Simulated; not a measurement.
The calculation used an electronic-structure code, DFT r2SCAN, scalar-relativistic, plane waves, PAW.

Structure of Ti3AlC2:

```yaml
crystal:
  lattice:
    - [3.06907, 0.00000, 0.00000]
    - [-1.53454, 2.65789, 0.00000]
    - [0.00000, 0.00000, 18.63169]
  atoms:
    - { symbol: Ti, position: [0.00000, 0.00000, 0.00000] }
    - { symbol: Ti, position: [0.00000, 0.00000, 0.50000] }
    - { symbol: Ti, position: [0.33333, 0.66667, 0.12710] }
    - { symbol: Ti, position: [0.66667, 0.33333, 0.62710] }
    - { symbol: Ti, position: [0.33333, 0.66667, 0.37290] }
    - { symbol: Ti, position: [0.66667, 0.33333, 0.87290] }
    - { symbol: Al, position: [0.00000, 0.00000, 0.25000] }
    - { symbol: Al, position: [0.00000, 0.00000, 0.75000] }
    - { symbol: C, position: [0.33333, 0.66667, 0.56942] }
    - { symbol: C, position: [0.66667, 0.33333, 0.06942] }
    - { symbol: C, position: [0.33333, 0.66667, 0.93058] }
    - { symbol: C, position: [0.66667, 0.33333, 0.43058] }
```

Settings: cutoff 500 eV, Γ-centred mesh 12×12×2 on the computed 12-atom cell, Gaussian smearing of 0.10 eV; no spin polarisation.

Levels along Γ–M–K–Γ–A–L–H–A | L–M | H–K, in eV from the Fermi level, sorted by energy at each point. Points in fractions of the primitive reciprocal vectors: Γ (0.000 0.000 0.000), M (0.500 0.000 0.000), K (0.333 0.333 0.000), A (0.000 0.000 0.500), L (0.500 0.000 0.500), H (0.333 0.333 0.500).
```tsv
point	k (1/Å, with 2π)	band 43	band 44	band 45	band 46	band 47	band 48	band 49
Γ	0.000	-1.66	-1.22	0.70	0.84	0.84	0.84	0.85
-	0.236	-1.58	-1.21	0.52	0.54	0.69	0.92	0.97
-	0.473	-1.53	-1.22	-0.18	-0.14	0.47	0.69	1.13
-	0.709	-1.41	-1.25	-0.85	-0.76	-0.17	-0.04	1.24
-	0.946	-1.46	-1.37	-1.37	-1.24	-1.07	-1.03	1.49
M	1.182	-1.82	-1.81	-1.49	-1.47	-0.92	-0.91	1.66
-	1.319	-2.17	-2.14	-1.24	-1.15	-0.91	-0.82	1.43
-	1.455	-2.39	-2.12	-1.08	-0.89	-0.76	-0.50	0.74
-	1.591	-2.21	-1.94	-1.00	-0.88	-0.56	-0.11	0.04
-	1.728	-1.90	-1.72	-0.95	-0.88	-0.83	-0.74	0.21
K	1.864	-1.54	-1.54	-1.31	-1.31	-0.93	-0.88	0.39
-	2.137	-1.19	-1.04	-1.03	-0.94	-0.43	-0.41	0.30
-	2.410	-1.28	-0.91	-0.57	-0.44	-0.01	0.40	0.52
-	2.683	-1.36	-1.10	-0.23	0.09	0.37	0.49	0.64
-	2.956	-1.55	-1.18	0.48	0.49	0.63	0.83	0.96
Γ	3.229	-1.66	-1.22	0.70	0.84	0.84	0.84	0.85
-	3.263	-1.66	-1.23	0.70	0.83	0.84	0.84	0.85
-	3.297	-1.66	-1.27	0.71	0.82	0.84	0.84	0.85
-	3.330	-1.66	-1.34	0.73	0.81	0.84	0.84	0.84
-	3.364	-1.65	-1.43	0.75	0.79	0.84	0.84	0.84
A	3.398	-1.54	-1.54	0.77	0.77	0.84	0.84	0.84
-	3.634	-1.40	-1.40	0.54	0.54	0.79	0.79	0.98
-	3.871	-1.36	-1.36	-0.16	-0.16	0.57	0.57	1.21
-	4.107	-1.33	-1.33	-0.80	-0.80	-0.11	-0.11	1.36
-	4.343	-1.44	-1.44	-1.29	-1.29	-1.05	-1.05	1.59
L	4.580	-1.81	-1.81	-1.48	-1.48	-0.92	-0.92	1.72
-	4.716	-2.15	-2.15	-1.20	-1.20	-0.86	-0.86	1.52
-	4.853	-2.25	-2.25	-1.01	-1.01	-0.61	-0.61	0.96
-	4.989	-2.07	-2.07	-0.95	-0.95	-0.41	-0.41	0.48
-	5.126	-1.80	-1.80	-0.93	-0.93	-0.77	-0.77	0.37
H	5.262	-1.53	-1.53	-1.32	-1.32	-0.90	-0.90	0.39
-	5.535	-1.13	-1.13	-0.98	-0.98	-0.40	-0.40	0.35
-	5.808	-1.14	-1.14	-0.43	-0.43	0.08	0.08	0.67
-	6.081	-1.21	-1.21	-0.11	-0.11	0.43	0.43	0.90
-	6.354	-1.36	-1.36	0.49	0.49	0.74	0.74	0.99
A	6.627	-1.54	-1.54	0.77	0.77	0.84	0.84	0.84
L	6.627	-1.81	-1.81	-1.48	-1.48	-0.92	-0.92	1.72
-	6.661	-1.81	-1.81	-1.48	-1.48	-0.92	-0.92	1.70
-	6.695	-1.82	-1.81	-1.48	-1.47	-0.92	-0.91	1.68
-	6.728	-1.82	-1.81	-1.48	-1.47	-0.92	-0.91	1.67
-	6.762	-1.82	-1.81	-1.48	-1.47	-0.92	-0.91	1.66
M	6.796	-1.82	-1.81	-1.49	-1.47	-0.92	-0.91	1.66
H	6.796	-1.53	-1.53	-1.32	-1.32	-0.90	-0.90	0.39
-	6.829	-1.53	-1.53	-1.32	-1.32	-0.91	-0.89	0.39
-	6.863	-1.53	-1.53	-1.32	-1.32	-0.92	-0.89	0.39
-	6.897	-1.53	-1.53	-1.31	-1.31	-0.93	-0.88	0.39
-	6.931	-1.54	-1.54	-1.31	-1.31	-0.93	-0.88	0.39
K	6.964	-1.54	-1.54	-1.31	-1.31	-0.93	-0.88	0.39
```

Cost: 1 run of about 3.7 core-minutes, on Intel Xeon Processor @ 2.50GHz (Skylake/Cascade Lake) (shared hosts).